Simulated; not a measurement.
ScIn3: strain energy, fitted

ScIn3, Pm-3m, a = 4.452 Å. The structure is a COD entry; whether it is the stable form wasn't checked. The program: PBEsol, PAW, 420 eV, Γ-centred 12×12×12 mesh on 4 atoms, Gaussian smearing 0.10 eV; no spin polarisation. Series: strain along c alone, the other axes held, atoms fixed by symmetry; x is the strain in per cent. y is the free energy over the unstrained cell, V0 = 22.056 Å³/atom.

```tsv
x (%)	y (meV/atom)
-3.0	?
-2.0	2.97
-1.0	0.65
0.0	0.00
1.0	0.91
2.0	3.26
3.0	6.91
```

Problem. Fit y = c2 x² + c3 x³ to the other rows, turn c2 into a modulus, and predict the missing energy.

Solution. Least squares on the rows shown. y = 0.7601 x² + 0.005170 x³. In eV per unit strain² c2 is 7.601; this is C33 with relaxed ions (E = ½ C33 V0 ε²): 2 × 7.601 × 160.2 / (22.056) = 110 GPa. The unstrained cell keeps some stress along the strain, worth a slope of 0.15 meV/atom per %, which the form leaves out. With a term in x⁴ added, the coefficient of x² becomes 0.8265, 9 % more, which shows how far this figure hangs on the form. At x = -3.0 the fit asked for gives 6.70 meV/atom. The run gave 7.01 meV/atom, so the fit is 0.31 meV/atom too low, 4.4 % of the span of the series, against an rms of 0.12 meV/atom on the fitted rows. The row lies outside the fitted range. With a term in x⁴ added, a fit to the same known rows predicts 5.89 meV/atom, further off still.

Timing: 7 of the runs behind this (PBEsol single point; inputs of 4 atoms) took 5.8 to 36 s of wall time each (median 28 s), on one thread of Arm Neoverse V1 or Intel Xeon 6975P-C (Granite Rapids). Launch command: `dft run input.yaml --threads 1 --pin off --max-ram 2560MiB --backend cpu --events-out ev --progress --plain --runs-dir out`. The hosts were shared, and the program was a development build.
